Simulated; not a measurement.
**MgH12SeO9: a single-point run**

The task is a single point on MgH12SeO9 that gives the gradients at the nuclei.

Computed with an electronic-structure code (DFT, PBE, plane-wave PAW, default files, scalar-relativistic, unless a step's input says otherwise).

### Step 1. The system as given

Symmetry: R3, No. 146, trigonal system. The conventional cell has a = 8.977 Å, b = 8.977 Å, c = 9.064 Å, α = 90.00°, β = 90.00°, γ = 120.00°. Mg (site symmetry 3) has 6 O at 2.08 to 2.15 Å as nearest neighbours. H (site symmetry 1) is surrounded by 1 O at 0.99 Å. Around H (site symmetry 1) lie 1 O at 1.00 Å. H (site symmetry 1) has 1 O at 1.01 Å as nearest neighbours. Se (site symmetry 3) is surrounded by 3 O at 1.74 Å. O (site symmetry 1) has 3 H at 1.64 to 1.71 Å and 1 Se at 1.74 Å as nearest neighbours. O (site symmetry 1) has 2 H at 0.99 to 1.00 Å as nearest neighbours. Only part of the 9 independent sites is listed.

As a file:

```xyz
23
Lattice="4.4883 2.5913 3.0212 -4.4883 2.5913 3.0212 0.0000 -5.1826 3.0212" Properties=species:S:1:pos:R:3 pbc="T T T"
Mg    0.0000    0.0000    9.0093
H    -4.1152    0.2657    4.3973
H     1.8275   -3.6967    4.3973
H     2.2877    3.4310    4.3973
H    -2.7043    1.0410    4.4858
H     0.4506   -2.8625    4.4858
H     2.2537    1.8215    4.4858
H    -0.9314    1.2367    6.7258
H    -0.6053   -1.4250    6.7258
H     1.5367    0.1883    6.7258
H     2.8306   -0.6012    4.8959
H    -0.8947    2.7519    4.8959
H    -1.9359   -2.1508    4.8959
Se    0.0000    0.0000    4.3200
O    -1.1115    1.0812    5.1011
O    -0.3806   -1.5032    5.1011
O     1.4921    0.4220    5.1011
O    -3.6298    1.0797    4.1110
O     0.8798   -3.6833    4.1110
O     2.7500    2.6036    4.1110
O     3.6762   -1.0974    4.6776
O    -0.8877    3.7324    4.6776
O    -2.7885   -2.6350    4.6776
```

### Step 2. The run

input.yaml

```yaml
crystal:
  lattice:
    - [4.4882957266, 2.591318746, 3.0212431386]
    - [-4.4882957266, 2.591318746, 3.0212431386]
    - [0.0, -5.1826374919, 3.0212431386]
  atoms:
    - { symbol: Mg, position: [0.993993, 0.993993, 0.993993] }
    - { symbol: H, position: [0.043806, 0.960685, 0.450976] }
    - { symbol: H, position: [0.450976, 0.043806, 0.960685] }
    - { symbol: H, position: [0.960685, 0.450976, 0.043806] }
    - { symbol: H, position: [0.260604, 0.863133, 0.361006] }
    - { symbol: H, position: [0.361006, 0.260604, 0.863133] }
    - { symbol: H, position: [0.863133, 0.361006, 0.260604] }
    - { symbol: H, position: [0.717839, 0.925356, 0.582974] }
    - { symbol: H, position: [0.582974, 0.717839, 0.925356] }
    - { symbol: H, position: [0.925356, 0.582974, 0.717839] }
    - { symbol: H, position: [0.816824, 0.186168, 0.617491] }
    - { symbol: H, position: [0.617491, 0.816824, 0.186168] }
    - { symbol: H, position: [0.186168, 0.617491, 0.816824] }
    - { symbol: Se, position: [0.476629, 0.476629, 0.476629] }
    - { symbol: O, position: [0.508515, 0.75616, 0.423722] }
    - { symbol: O, position: [0.423722, 0.508515, 0.75616] }
    - { symbol: O, position: [0.75616, 0.423722, 0.508515] }
    - { symbol: O, position: [0.118651, 0.92737, 0.314673] }
    - { symbol: O, position: [0.314673, 0.118651, 0.92737] }
    - { symbol: O, position: [0.92737, 0.314673, 0.118651] }
    - { symbol: O, position: [0.855025, 0.035963, 0.657238] }
    - { symbol: O, position: [0.657238, 0.855025, 0.035963] }
    - { symbol: O, position: [0.035963, 0.657238, 0.855025] }
kpoints:
  mp_grid: { grid: [4, 4, 4] }
scf:
  occupations: { method: fermi_dirac, width: 0.02 }
  max_iter: 50
hamiltonian:
  xc: pbe
  pseudopotentials: { kind: paw }
output:
  forces: true
  stress: true
  populations: true
  efg:
    quadrupole_moments_barn: { Mg: 0.1994, H: 0.00285783, O: -0.02558 }
    contact_densities: true
basis:
  ecutwfc: "120 eV"
```

Started as:

```bash
> dft run input.yaml --threads 1 --pin off --max-ram 2560MiB --backend cpu --events-out ev --progress --plain --runs-dir out
```

**Question.** How will this run end, and is anything wrong with its input?

The run converged and reported no error, with warnings (cutoff below recommended). It gives a largest force of 4.7 eV/Å, which is large; a structure far from rest gives such values too, whatever the setting.

In the input, basis.ecutwfc is 120 eV. With so few plane waves the basis is incomplete by a wide margin. The potentials' recommended cutoff is 420 eV.

To check: delete basis.ecutwfc (the default then holds).

Of two timed runs behind this (inputs of 23 atoms), the shorter took 8.9 s of wall time and the longer 23 s, on one thread of Arm Neoverse V2. The hosts were shared, so the times are rough. The program was a development build.
